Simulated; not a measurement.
# 17O nuclear quadrupole resonance in SiO2

Cell: a computed structure from the Materials Project (it need not be an observed phase), taken as it stands.

Space group P2_1 (No. 4); a = 4.9308, b = 8.1797, c = 5.0051 Å, β = 118.37°.

| site | Wyckoff | site symmetry | x | y | z |
| --- | --- | --- | --- | --- | --- |
| Si1 | 2a | 1 | 0.5815 | 0.9378 | 0.3495 |
| Si2 | 2a | 1 | 0.7458 | 0.5637 | 0.3062 |
| O5 | 2a | 1 | 0.4512 | 0.9463 | 0.5902 |
| O6 | 2a | 1 | 0.6508 | 0.7507 | 0.3094 |
| O7 | 2a | 1 | 0.1091 | 0.5454 | 0.5341 |
| O8 | 2a | 1 | 0.6775 | 0.5113 | 0.9694 |

One atom of each set is listed.

Method: Kohn–Sham DFT, PBE, plane waves and PAW, scalar-relativistic, 420 eV cutoff, Γ-centred 5×3×5 k-points, Fermi–Dirac smearing 0.02 eV.

17O: I = 5/2, Q = -25.58 mb (year-2017 value). Static lattice, zero field.

(1) At which frequencies do the 17O NQR lines lie?

Results:

(1) For I = 5/2 and η = 0 the lines are 3|C_Q|/20 and twice that; η pulls their ratio below 2.

| site | atoms | V_zz (10²¹ V/m²) | C_Q (MHz) | η | line frequencies (MHz) |
| --- | --- | --- | --- | --- | --- |
| O5 | 2 | 9.05 | -5.60 | 0.23 | 0.885, 1.66 |
| O6 | 2 | 10.15 | -6.28 | 0.03 | 0.943, 1.88 |
| O7 | 2 | 9.40 | -5.81 | 0.15 | 0.893, 1.74 |
| O8 | 2 | 9.19 | -5.68 | 0.20 | 0.889, 1.69 |

At O5, O7 and O8 V_zz runs parallel to the line that joins its two neighbours (within 1°) in each case. At O6 V_zz points along the line of its two bonds (within 1°).

At this cell the principal stresses reach 5 GPa in size with PBE, which can matter for small gradients. The largest force is 0.3 eV/Å, so the atoms aren't at the calculated equilibrium and relaxing them would move these values.

Hardware: 1 thread of Arm Neoverse V1 (aarch64; 8 cores open to the job, memory cap 2.5 GiB, no GPU), a shared host with a load of 0.5 a core. Wall time 31 s, CPU time 31 s, peak memory 0.43 GiB.
